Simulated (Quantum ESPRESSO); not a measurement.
Crystal: KNbO3.

```
Nb K O
1.0
     3.99600    0.00000    0.00000
     0.00000    3.99600    0.00000
     0.00000    0.00000    4.06300
Nb K O
1 1 3
Direct
  0.50000 0.50000 0.50000
  0.00000 0.00000 0.01800
  0.00000 0.50000 0.54000
  0.50000 0.00000 0.54000
  0.50000 0.50000 0.04400
```

Measurements of this composition are mostly on another form, of space group No. 38.

```yaml
Program: Quantum ESPRESSO 7.5
Task: phonons
Functional: RPBE
Potentials_or_basis: PseudoDojo 0.4.1 SR PBE standard
Cutoff: 1143 eV
Density_cutoff: 4572 eV
k_mesh: 4 × 4 × 4, shifted
Occupations: fermi-dirac, width 0.05 eV
Spin: no spin polarisation
Mixing_beta: 0.5
Most_SCF_iterations: 120
SCF_threshold: 1e-09 Ry
```

The cell and the atoms were relaxed first, to 14.74 Å³/atom (a = 3.957 Å, b = 3.957 Å, c = 4.708 Å, α = 90.00°, β = 90.00°, γ = 90.00°), and the response was taken there.

The first run showed a gap, so the response started from a second, tighter run with fixed occupations.

Task: Where do the zone-centre optical modes lie?

Result: E at 68 cm⁻¹ (IR and Raman); A1 at 146 cm⁻¹ (IR and Raman); E at 153 cm⁻¹ (IR and Raman); B1 at 234 cm⁻¹ (Raman); E at 277 cm⁻¹ (IR and Raman); A1 at 368 cm⁻¹ (IR and Raman); E at 469 cm⁻¹ (IR and Raman); A1 at 781 cm⁻¹ (IR and Raman). Polar modes are given without the macroscopic field (transverse values).

Optical modes at Γ, degenerate ones joined, polar ones without the macroscopic field:
```
cm⁻¹  components  symmetry     active in  IR intensity, summed ((D/Å)²/amu)
  68           2         E  IR and Raman                             110.96
 146           1        A1  IR and Raman                               1.89
 153           2         E  IR and Raman                               5.41
 234           1        B1         Raman                               0.00
 277           2         E  IR and Raman                               8.20
 368           1        A1  IR and Raman                               4.35
 469           2         E  IR and Raman                              45.31
 781           1        A1  IR and Raman                              15.76
```

Caveat: the potentials were made for another functional, which shifts forces and pressure.

Cost: the RPBE phonon run behind this took 24 min of wall time on one thread of Arm Neoverse V1. The host was shared with other jobs.
